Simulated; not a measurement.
Runs of the program on CuF2. The structure is tetragonal, space group P4/mmm (No. 123). Conventional cell: a = 3.747 Å, b = 3.747 Å, c = 3.607 Å, α = 90.00°, β = 90.00°, γ = 90.00°. Cu (site symmetry 4/mmm) has 4 F at 1.87 Å as nearest neighbours. Around F (site symmetry mmm) lie 2 Cu at 1.87 Å. The cell comes from a database or a generator and needn't be the stable form of this composition.

```tsv
task	level	cell	k mesh	cutoff (eV)	share of exact exchange	target pressure (GPa)	mesh quality	gap on the mesh (eV)	pressure (GPa)	relaxed volume (Å³/atom)
single point	r2SCAN0 form with a typed share of exact exchange	as given	4 × 4 × 4	500	0.15	-	coarse	none	-3.9	-
relaxation of cell and atoms	PBEsol+D3(BJ)-ATM	relaxed	7 × 7 × 7	420	-	-	not flagged	none	0.0	13.87
relaxation of cell and atoms	PBEsol	relaxed to 20 GPa	7 × 7 × 7	420	-	20	not flagged	none	20.0	-
relaxation of cell and atoms	PBEsol+D4	relaxed	7 × 7 × 7	420	-	-	not flagged	none	0.0	(a)
relaxation of cell and atoms	PBEsol	relaxed to 2 GPa	7 × 7 × 7	420	-	2	not flagged	none	2.0	-
```

Alike in all rows: potentials or basis built-in PAW; no spin polarisation; smearing fermi-dirac 0.05 eV.

Task: Estimate the missing entries.

Result: (a) 13.97.

Caveats: some runs use coarse meshes; an odd number of electrons without spin polarisation forces a metal; a magnetic or distorted state may lie lower; the run has no spin polarisation; the PAW data sets come from PBE, with cores solved anew for the run's functional, which leaves a small shift of forces and pressure; the volume moved by over 15 % (some runs); the plane-wave basis is chosen anew once the cell has moved, so the energies of steps on either side of that aren't comparable (some runs); semilocal functionals often make such compounds metallic where correlation or magnetic order opens a gap, which also shifts bond lengths (some runs).

A gap of «none» marks a metal or a gap under the smearing width.

Cost: 5 timed runs behind this (inputs of 3 atoms) needed 40 s to 7.7 min of wall time each (median 1.9 min), on 2 threads of Intel Xeon at 2.5 GHz (Skylake/Cascade Lake). Of these: PBEsol+D4 cell relaxation, 40 s; PBEsol cell relaxation (2 runs), 1.9 min each. Launch command: `dft run input.yaml --threads 2 --pin off --max-ram 5632MiB --backend cpu --events-out ev --progress --plain --runs-dir out`. The times give a sense of scale, and aren't a controlled comparison. The hosts were shared, and the program was a development build.
